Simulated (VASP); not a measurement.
CaClF:

```
Ca Cl F
1.0
     3.90740    0.00000    0.00000
     0.00000    3.90740    0.00000
     0.00000    0.00000    6.95721
Ca Cl F
2 2 2
Direct
  0.50000 0.00000 0.19304
  0.00000 0.50000 0.80696
  0.50000 0.00000 0.64581
  0.00000 0.50000 0.35419
  0.00000 0.00000 0.00000
  0.50000 0.50000 0.00000
```

| Item | Value |
| --- | --- |
| Program | VASP 6.6.1 |
| Task | relaxation of cell and atoms |
| Functional | PBE |
| Dispersion | D3(BJ) |
| Potentials or basis | VASP PAW PBE potentials, release 64 (Ca_sv, Cl, F) |
| Cutoff | 600 eV |
| k mesh | 6 × 6 × 4 |
| Occupations | gaussian, width 0.02 eV |
| Spin | no spin polarisation |

At the start: pressure -1.9 GPa; volume 17.70 Å³/atom.

Question: Where does the relaxation end?

Answer: Over 11 steps the energy falls by 4.6 meV/atom and the volume is 17.03 Å³/atom (-3.8 %); space group P4/nmm (No. 129, to 0.05 Å).

Step by step:
```tsv
step	energy change (eV)	largest force (eV/Å)	pressure (GPa)	volume (Å³)
1	0.0000	0.0460	-1.88	106.22
2	-0.0201	0.1540	-0.08	103.07
3	-0.0202	0.1614	0.04	102.86
4	-0.0227	0.1004	0.03	102.68
5	-0.0250	0.0672	0.03	102.28
6	-0.0264	0.0410	-0.01	102.25
7	-0.0275	0.0179	-0.05	102.18
8	-0.0275	0.0182	-0.05	102.17
9	-0.0277	0.0086	0.08	102.00
10	-0.0277	0.0095	0.07	102.02
11	-0.0277	0.0028	-0.01	102.16
```

Final structure:
```cif
data_structure
_symmetry_space_group_name_H-M 'P 1'
_symmetry_Int_Tables_number 1
_cell_length_a 3.8822
_cell_length_b 3.8822
_cell_length_c 6.7782
_cell_angle_alpha 90.000
_cell_angle_beta 90.000
_cell_angle_gamma 90.000
_cell_volume 102.16
loop_
_atom_site_label
_atom_site_type_symbol
_atom_site_fract_x
_atom_site_fract_y
_atom_site_fract_z
_atom_site_occupancy
Ca1 Ca 0.50000 0.00000 0.19762 1
Ca2 Ca 0.00000 0.50000 0.80238 1
Cl1 Cl 0.50000 0.00000 0.64180 1
Cl2 Cl 0.00000 0.50000 0.35820 1
F1 F 0.00000 0.00000 0.00000 1
F2 F 0.50000 0.50000 0.00000 1
```

Run time: the PBE+D3(BJ) cell relaxation behind this (6 atoms in its input) took 6.8 min of wall time on one MPI rank of Intel Xeon 6975P-C (Granite Rapids). The command was `mpirun -np 1 vasp_std > vasp.out`. The host was shared with other jobs, which can slow a run.
